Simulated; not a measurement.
A run on H12OsN5Cl3O

```yaml
crystal:
  lattice:
    - [-3.686, 3.686, 4.2375]
    - [3.686, -3.686, 4.2375]
    - [3.686, 3.686, -4.2375]
  atoms:
    - { symbol: H, position: [0.2338557497, 0.3943494426, 0.4826523563] }
    - { symbol: H, position: [0.3943494426, 0.9116970863, 0.1604936929] }
    - { symbol: H, position: [0.9116970863, 0.7512033934, 0.5173476437] }
    - { symbol: H, position: [0.7512033934, 0.2338557497, 0.8395063071] }
    - { symbol: H, position: [0.2338557497, 0.7512033934, 0.8395063071] }
    - { symbol: H, position: [0.3943494426, 0.2338557497, 0.4826523563] }
    - { symbol: H, position: [0.9116970863, 0.3943494426, 0.1604936929] }
    - { symbol: H, position: [0.7512033934, 0.9116970863, 0.5173476437] }
    - { symbol: H, position: [0.6698127597, 0.6698127597, 0.5350395146] }
    - { symbol: H, position: [0.6698127597, 0.1347732451, 0.0] }
    - { symbol: H, position: [0.1347732451, 0.1347732451, 0.4649604854] }
    - { symbol: H, position: [0.1347732451, 0.6698127597, 0.0] }
    - { symbol: Os, position: [0.029961197, 0.029961197, 0.0] }
    - { symbol: "N", position: [0.2214789618, 0.2214789618, 0.407468466] }
    - { symbol: "N", position: [0.2214789618, 0.8140104958, 0.0] }
    - { symbol: "N", position: [0.8140104958, 0.8140104958, 0.592531534] }
    - { symbol: "N", position: [0.8140104958, 0.2214789618, 0.0] }
    - { symbol: "N", position: [0.2356929945, 0.2356929945, 0.0] }
    - { symbol: Cl, position: [0.24398028, 0.74398028, 0.5] }
    - { symbol: Cl, position: [0.74398028, 0.24398028, 0.5] }
    - { symbol: Cl, position: [0.75472552, 0.75472552, 0.0] }
    - { symbol: O, position: [0.3740974597, 0.3740974597, 0.0] }
kpoints:
  mp_grid: { grid: [4, 4, 4] }
scf:
  occupations: { method: fermi_dirac, width: 0.02 }
  max_iter: 50
hamiltonian:
  xc: pbe
  pseudopotentials: { kind: nc }
output:
  forces: true
  stress: true
  populations: true
  efg:
    quadrupole_moments_barn: { H: 0.00285783, Os: 0.856, "N": 0.02044, Cl: -0.08112, O: -0.02558 }
    contact_densities: true
magnetization:
  spin_polarized: true
  spin_orbit: true
```

```sh
dft run input.yaml --threads 1 --pin off --max-ram 3072MiB --backend cpu --events-out ev --progress --plain --runs-dir out
```

Question: What happens when this input is run?

Answer: The program refused the input. The input holds spin-orbit coupling on scalar files. The program says:

```
Error: 3 input errors — fix all and re-run
  1. inconsistent input (magnetization.spin_orbit, magnetization.noncollinear): true requires noncollinear: true — spin–orbit coupling acts on 2-spinor wavefunctions; set both flags
  2. inconsistent input (magnetization.spin_orbit, hamiltonian.pseudopotentials.kind): true requires a fully-relativistic hamiltonian.pseudopotentials.kind (nc_fr or paw_fr), or kind: all_electron without datasets and paw, which then solves Dirac's equation on LAPW. paw_fr resolves this project's PAW files (source: dft) by j as it reads them
```

Against a sound input the change was `magnetization`: not typed → {spin_polarized: true, spin_orbit: true}; `hamiltonian.pseudopotentials`: {kind: paw} → {kind: nc}; `scf.max_iter`: not typed → 50.

With the sound settings the run converges and gives V_zz (10²¹ V/m²) H1 2.93 (η 0.04), H9 3.41 (η 0.02), Os 20.4 (η 0.00), N14 -2.09 (η 0.39), N18 -1.00 (η 0.00), Cl19 -0.97 (η 0.60), among others; a site carries the number of its first atom in the input. These hold for the positions as typed, which a relaxation reached. Spin–orbit coupling is left out, which by the program's warning shifts gradients at and beside heavy atoms such as Os by some per cent, and by up to a factor of two. The lattice is static: at room temperature NH₃ may turn and average the couplings of its hydrogen.
